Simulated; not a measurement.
Trial inputs on LiAg

The reference input for the program (plane-wave DFT with PAW):

```yaml
crystal:
  lattice:
    - [3.12274033, 0.0, 0.0]
    - [0.0, 3.12274033, 0.0]
    - [0.0, 0.0, 3.12274033]
  atoms:
    - { symbol: Li, position: [0.5, 0.5, 0.5] }
    - { symbol: Ag, position: [0.0, 0.0, 0.0] }
basis:
  ecutwfc: 420
kpoints:
  mp_grid: { grid: [6, 6, 6] }
hamiltonian:
  xc: pbe
scf:
  occupations: { method: gaussian, width: 0.1 }
output:
  forces: true
  stress: true
  eigenvalues: true
```

Command:

```bash
dft run input.yaml --threads 1 --pin off --max-ram 1331MiB --backend cpu --events-out ev --progress --plain --runs-dir out
```

The run converges in 6 SCF iterations on 20 irreducible k-points: pressure 3.16 GPa, no gap.

These settings were drawn at random to show what each does; none of the numbers is a converged property of the crystal. Each trial's input is given as a difference from the reference's; energies are extrapolated to zero smearing where there is one, and pressure is positive in compression.

**Question.** Trial 1:

```diff
-basis:
-  ecutwfc: 420
+basis: {}
 scf:
-  occupations: { method: gaussian, width: 0.1 }
+  occupations: { method: cold, width: 0.013 }
+  lower_state_search: standard
```

How does this run end?

**Answer.** The run converges in 5 SCF iterations on 20 irreducible k-points: energy 0.13 meV per atom below the reference, pressure 3.24 GPa, no gap.

**Question.** Trial 2 (volume scaled):

```diff
 crystal:
   lattice:
-    - [3.12274033, 0.0, 0.0]
-    - [0.0, 3.12274033, 0.0]
-    - [0.0, 0.0, 3.12274033]
+    - [3.271662421, 0.0, 0.0]
+    - [0.0, 3.271662421, 0.0]
+    - [0.0, 0.0, 3.271662421]
 basis:
-  ecutwfc: 420
+  ecutwfc: 500
+  ecutrho_ratio: 2
 scf:
-  occupations: { method: gaussian, width: 0.1 }
+  occupations: { method: cold, width: 0.045 }
+  max_iter: 80
+  convergence: { dr2_threshold: "1e-10 eV" }
```

What happens?

**Answer.** The run converges in 7 SCF iterations on 20 irreducible k-points: energy 0.05 meV per atom below the reference, pressure -2.62 GPa, no gap. It warns that the density cutoff lies under the recommended one.

**Question.** Trial 3:

```diff
 crystal:
+  symmetry: { tolerance: 0.01 }
-basis:
-  ecutwfc: 420
+basis: {}
 kpoints:
-  mp_grid: { grid: [6, 6, 6] }
+  mp_grid: { grid: [4, 4, 4] }
+  band_path: { path: [[0, 0, 0], [0.5, 0, 0], [0.5, 0.5, 0.5]], npoints: 8 }
 hamiltonian:
+  dispersion: d3bjatm
+  pseudopotentials: { kind: nc }
 scf:
-  occupations: { method: gaussian, width: 0.1 }
+  occupations: { method: tetrahedron }
+  n_extra_bands: 5
```

How does this run end?

**Answer.** The run converges in 7 SCF iterations on 10 irreducible k-points: at 1034 eV, the cutoff that these potentials take when none is typed, pressure -0.47 GPa, no gap. It warns that the printed bands weren't solved further after the SCF; that forces and stress under tetrahedra may miss the energy's slope.

**Question.** Trial 4:

```diff
 basis:
-  ecutwfc: 420
+  ecutwfc: "30 Ry"
 kpoints:
-  mp_grid: { grid: [6, 6, 6] }
+  mp_grid: { grid: [2, 2, 2] }
 hamiltonian:
+  pseudopotentials: { kind: nc }
 output:
+  populations: true
```

What happens?

**Answer.** The run converges in 11 SCF iterations on 4 irreducible k-points: pressure 6.75 GPa (unreliable at so low a cutoff), no gap. It warns that the cutoff lies under the recommended one, 1034 eV for these potentials.

**Question.** Trial 5 (volume scaled):

```diff
 crystal:
   lattice:
-    - [3.12274033, 0.0, 0.0]
-    - [0.0, 3.12274033, 0.0]
-    - [0.0, 0.0, 3.12274033]
+    - [3.242962149, 0.0, 0.0]
+    - [0.0, 3.242962149, 0.0]
+    - [0.0, 0.0, 3.242962149]
   atoms:
-    - { symbol: Ag, position: [0.0, 0.0, 0.0] }
+    - { symbol: Ag, position: [0.0, 0.0, 0.0], spin: 1.0 }
 scf:
+  lower_state_search: "off"
 output:
+  populations: true
+magnetization:
+  spin_polarized: true
```

What happens?

**Answer.** The run converges in 13 SCF iterations on 20 irreducible k-points: energy 5.50 meV per atom below the reference, pressure -1.80 GPa, no gap, cell moment 0.00 μB. It warns that the count of filled bands differs between k-points; that the starting moments were lost.

**Question.** Trial 6:

```diff
 basis:
-  ecutwfc: 420
+  ecutwfc: "20 Ha"
 scf:
+  mixing: { algorithm: anderson, ndim: 6 }
+  initial_density: { chi_scale: 0, normalization: atom }
+  max_iter: 87
```

What happens?

**Answer.** The run converges in 7 SCF iterations on 20 irreducible k-points: energy 1.07 meV per atom below the reference, pressure 3.17 GPa, no gap.

Wall time of the runs with 2 atoms in the input: PBE single point (6 runs), 1.1 to 5.4 s each; PBE+D3(BJ)+ATM single point, 4.2 s. They ran on one thread (processor not recorded). The times give a sense of scale, and aren't a controlled comparison. The program was a development build.
